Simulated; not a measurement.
# Ti2C: how the settings move a single-point run

Aim: see which settings change the result for Ti2C, by how much, and at what cost.

Computed with an electronic-structure code (reference: DFT, r2SCAN, all-electron LAPW, scalar-relativistic, unless a step's input says otherwise).

5 further runs of the same task are left out: 5 that didn't finish.

## 1. The starting structure

The structure is trigonal, space group R-3m (No. 166). Conventional cell: a = 3.081 Å, b = 3.081 Å, c = 14.441 Å, α = 90.00°, β = 90.00°, γ = 120.00°. Around Ti (site symmetry 3m) lie 3 C at 2.11 Å. C (site symmetry -3m) is surrounded by 6 Ti at 2.11 Å.

As a file:

```
CELL_PARAMETERS angstrom
1.54070 0.88952 4.81377
-1.54070 0.88952 4.81377
0.00000 -1.77905 4.81377
ATOMIC_POSITIONS crystal
Ti 0.24550 0.24550 0.24550
Ti 0.75450 0.75450 0.75450
C 0.50000 0.50000 0.50000
```

## 2. Reference

Contents of input.yaml:

```yaml
crystal:
  lattice:
    - [1.540698181, 0.8895225095, 4.8137698526]
    - [-1.540698181, 0.8895225095, 4.8137698526]
    - [0.0, -1.779045019, 4.8137698526]
  atoms:
    - { symbol: Ti, position: [0.24549783, 0.24549783, 0.24549783] }
    - { symbol: Ti, position: [0.75450217, 0.75450217, 0.75450217] }
    - { symbol: C, position: [0.5, 0.5, 0.5] }
kpoints:
  mp_grid: { grid: [11, 11, 11] }
scf:
  occupations: { method: fermi_dirac, width: 0.05 }
hamiltonian:
  xc: r2scan
  pseudopotentials: { kind: all_electron, lapw: { basis_error: 0.001 } }
output:
  forces: true
  stress: true
  eigenvalues: true
  populations: true
```

Started as:

```sh
$ dft run input.yaml --threads 1 --pin off --max-ram 3072MiB --backend cpu --events-out ev --progress --plain --runs-dir out
```

Excerpt of the output:

```text
[...]
Basis set: ecut = 322.7159692881403 eV, 537 PW (Γ), FFT grids on a1−a3, a2−a3, a3, exchange–correlation at level 3
[...]
k-points: 146 of 1331
[...]
SCF iter   1: F=—  HF=-47520.644218 eV  |F-HF|=—  |Δ(HF+E_count)|=         —  Δρ=1.23e-1  dr2=1.14e1  dr2_τ=1.75e0  ethr=2.71e-2  ⟨swp⟩=2.0  Hψ=23327  notcnv=0
preconditioner: auto → Kerker (q_TF=auto, 2.755 Å⁻¹)  [metal: Δε(μ)=0.018 eV  Ē_g=8.012 eV  σ=0.050 eV  W_gap=0.09  n_scr=16 (ndim 8)  ℏωp=20.4 eV  f_vac=0.000  D(μ)=1.31/eV (n_scr^D=8)]
[...]
SCF iter   2: F=—  HF=-47517.270538 eV  |F-HF|=—  |Δ(HF+E_count)|=    3.37e0  Δρ=2.70e-2  dr2=9.83e-1  dr2_τ=1.12e0  ethr=2.35e-3  ⟨swp⟩=2.0  Hψ=20053  notcnv=0
[...]
SCF iter   9: F=—  HF=-47517.100904 eV  |F-HF|=—  |Δ(HF+E_count)|=   2.31e-7  Δρ=2.80e-5  dr2=3.49e-7  dr2_τ=1.73e-8  ethr=7.22e-9  ⟨swp⟩=3.0  Hψ=11876  notcnv=0
SCF iter  10: F=-47517.100904 eV  HF=-47517.100904 eV  |F-HF|=3.63e-8  |Δ(HF+E_count)|=   7.38e-8  Δρ=7.75e-6  dr2=3.32e-8  dr2_τ=2.19e-8  ethr=8.30e-10  ⟨swp⟩=3.0  Hψ=12332  notcnv=0
[...]
SCF converged after 10 iterations
Free energy (F): -47517.100904 eV
[...]
E sigma→0 (E₀):  -47517.092926 eV
[...]
Fermi energy:    13.799699 eV
[...]
  P = ⅓ Tr σ = -0.4829 GPa (-4.829 kbar)
[...]
```

Wall time 62 s (1 thread of Arm Neoverse V1, shared host); peak memory 0.71 GiB.

## 3. Changing settings: occupations.width 0.15

Edit input.yaml of step 2 so:

```diff
@@ -12,3 +12,3 @@
 scf:
-  occupations: { method: fermi_dirac, width: 0.05 }
+  occupations: { method: fermi_dirac, width: 0.15 }
 hamiltonian:
```

Started as:

```sh
$ dft run input.yaml --threads 1 --pin off --max-ram 3072MiB --backend cpu --events-out ev --progress --plain --runs-dir out
```

Log, cut to the lines that bear on the results:

```text
Ti: projections on atomic orbitals take those of the free atom 1s2 2s2 2p6 3s2 3p6 3d2 4s2, of charge +0.00 (hamiltonian.pseudopotentials.projection_atoms)
C: projections on atomic orbitals take those of the free atom 1s2 2s2 2p2, of charge +0.00 (hamiltonian.pseudopotentials.projection_atoms)
LAPW: plane waves up to 9.203 Å⁻¹, error target 1.0e-3 eV per atom; small_component_spin mean_spin; C in spheres of 0.924 Å, 6 of its electrons in bands, Dirac shells []; Ti in spheres of 1.188 Å, 18 of its electrons in bands, Dirac shells []
band count auto-derived: 27 (N_el = 42.0; filled up to band 21; 26 by the electrons, moments and atoms)
[...]
Pseudopotentials: kind: all_electron
Pseudopotential: Ti, LAPW, valence charge 18, Koelling and Harmon's equation, gaussian nucleus
Pseudopotential: C, LAPW, valence charge 6, Koelling and Harmon's equation, gaussian nucleus
Functional definition: r2SCAN
[...]
Crystal: 3 atoms, lattice volume = 39.583 Å³
Basis set: ecut = 322.7159692881403 eV, 537 PW (Γ), FFT grids on a1−a3, a2−a3, a3, exchange–correlation at level 3
Bands: 27, of which v1, the nominal top of the filled ones, is band 21 counted from 1 (20 counted from 0)
Symmetry: 12 space group operations
Space group: R-3m (ITA 166), of the structure as read, at distance tolerance 3.4e-5 Å
k-points: 146 of 1331
[...]
SCF iter   1: F=—  HF=-47520.688104 eV  |F-HF|=—  |Δ(HF+E_count)|=         —  Δρ=1.23e-1  dr2=1.13e1  dr2_τ=1.75e0  ethr=2.70e-2  ⟨swp⟩=2.0  Hψ=23855  notcnv=0
[...]
the basis was enlarged: its passes take 1.8 MiB over the memory plan, 1 of 1 planned eigensolver slots
[...]
SCF iter  10: F=-47517.162591 eV  HF=-47517.162591 eV  |F-HF|=3.10e-9  |Δ(HF+E_count)|=   2.99e-8  Δρ=4.04e-6  dr2=9.23e-9  dr2_τ=7.78e-9  ethr=6.17e-10  ⟨swp⟩=3.0  Hψ=12623  notcnv=0
[...]
SCF converged after 10 iterations
Free energy (F): -47517.162591 eV
[...]
E sigma→0 (E₀):  -47517.093534 eV
Entropy (-TS):   -0.138113 eV (-46.038 meV/atom)
Fermi energy:    13.761573 eV
[...]
--- Forces (eV/Å), atoms counted from 1 ---
  atom   1  Ti     0.00000000    -0.00000000    -0.05170133
  atom   2  Ti    -0.00000000     0.00000000     0.05170133
  atom   3  C      0.00000000     0.00000000     0.00000000
[...]
--- Stress (GPa, compression-positive) ---
       -0.355514       0.000000      -0.000000
        0.000000      -0.355514      -0.000000
       -0.000000      -0.000000       0.447024
  P = ⅓ Tr σ = -0.0880 GPa (-0.880 kbar)
--- Band table (eV; the first three rows and the last of 146) ---
[...]
--- Löwdin populations: 3 sites ---
  site symbol       q [e]
     0     Ti     21.4189
     1     Ti     21.4189
     2      C      6.9489
  spilling = 0.004268 (of n_electrons = 50.000000)
```

Wall time 62 s (1 thread of Arm Neoverse V1, shared host); peak memory 0.74 GiB.

Changing the smearing moves the energy by -0.2 meV/atom (σ→0 values), and the pressure goes from -0.5 to -0.1 GPa and the largest force goes from 0.10 to 0.05 eV/Å.

## 4. Changing settings: occupations.method tetrahedron_uncorrected, hubbard.sites [{species: Ti, l: d, u_eff: 6.0}], hubbard.double_counting fll, width left out

Edit input.yaml of step 2 so:

```diff
@@ -12,3 +12,3 @@
 scf:
-  occupations: { method: fermi_dirac, width: 0.05 }
+  occupations: { method: tetrahedron_uncorrected }
 hamiltonian:
@@ -16,2 +16,3 @@
   pseudopotentials: { kind: all_electron, lapw: { basis_error: 0.001 } }
+  hubbard: { sites: [{ species: Ti, l: d, u_eff: 6.0 }], double_counting: fll }
 output:
```

Started as:

```sh
$ dft run input.yaml --threads 1 --pin off --max-ram 3072MiB --backend cpu --events-out ev --progress --plain --runs-dir out
```

Log, cut to the lines that bear on the results:

```text
Ti: projections on atomic orbitals take those of the free atom 1s2 2s2 2p6 3s2 3p6 3d2 4s2, of charge +0.00 (hamiltonian.pseudopotentials.projection_atoms)
C: projections on atomic orbitals take those of the free atom 1s2 2s2 2p2, of charge +0.00 (hamiltonian.pseudopotentials.projection_atoms)
LAPW: plane waves up to 9.203 Å⁻¹, error target 1.0e-3 eV per atom; small_component_spin mean_spin; C in spheres of 0.924 Å, 6 of its electrons in bands, Dirac shells []; Ti in spheres of 1.188 Å, 18 of its electrons in bands, Dirac shells []
[...]
[... 4 set-up lines as earlier in the session ...]
[...]
SCF converged after 13 iterations
Free energy (F): -47505.214940 eV
[...]
E sigma→0 (E₀):  -47505.214940 eV
Fermi energy:    14.933506 eV
[...]
--- Forces (eV/Å), atoms counted from 1 ---
  atom   1  Ti    -0.00000000    -0.00000000     0.27056019
  atom   2  Ti     0.00000000     0.00000000    -0.27056019
  atom   3  C      0.00000000    -0.00000000    -0.00000000
[...]
--- Stress (GPa, compression-positive) ---
        6.356125       0.000000       0.000000
        0.000000       6.356125      -0.000000
        0.000000      -0.000000       8.340620
  P = ⅓ Tr σ = 7.0176 GPa (70.176 kbar)
--- Band table (eV; the first three rows and the last of 146) ---
[... band rows left out ...]
[...]
Occupation matrices written to <dir>
--- Löwdin populations: 3 sites ---
  site symbol       q [e]
     0     Ti     21.3124
     1     Ti     21.3124
     2      C      7.1298
  spilling = 0.004908 (of n_electrons = 50.000000)
```

It took 86 s on 1 thread of Arm Neoverse V1, shared host; peak memory 0.81 GiB.

Changing the smearing and Hubbard U moves the energy by +3.96 eV/atom (σ→0 values), and the pressure goes from -0.5 to 7.0 GPa and the largest force goes from 0.10 to 0.27 eV/Å. The U term adds an energy of its own, so the shift says nothing about which run is better. Cost: 13 SCF cycles against 10.

## 5. All runs together

```
                                                                                                                                        run     ending                                              energy change  pressure (GPa)  gap (eV)  force (eV/Å)  cycles  time
                                                                                                                                  reference  converged                                                          0            -0.5      0.00          0.10      10  62 s
                                                                                                                  1: occupations.width 0.15  converged                                        -0.2 meV/atom (σ→0)            -0.1      0.00          0.05      10  62 s
2: occupations.method tetrahedron_uncorrected, hubbard.sites [{species: Ti, l: d, u_eff: 6.0}], hubbard.double_counting fll, width left out  converged  +3.96 eV/atom (σ→0) (U changed: no physical gain or loss)             7.0      0.00          0.27      13  86 s
```

Residual by cycle in the longest SCF loop of each run; runs are numbered as in the table. The quantity is the density residual dr2, in eV.

```
cycle  reference    run 1    run 2
    1       11.4     11.3     15.3
    2      0.983     0.98     1.39
    3       1.04     1.03     1.11
    4      0.151    0.149    0.141
    5    0.00953  0.00959   0.0079
    6    0.00297  0.00279  0.00112
    8     3.0e-6   2.8e-6   3.3e-5
    9     3.5e-7   2.6e-7   5.2e-6
   10     3.3e-8   9.2e-9   4.9e-6
   11          -        -   8.1e-7
   12          -        -   4.8e-8
   13          -        -   9.4e-9
```

«occupations.width 0.15» moves the energy by -0.2 meV/atom. A changed U is a change of model: its shifts are not errors of convergence. The reference leaves spin out although Ti can carry a moment, so its state need not be the lowest.
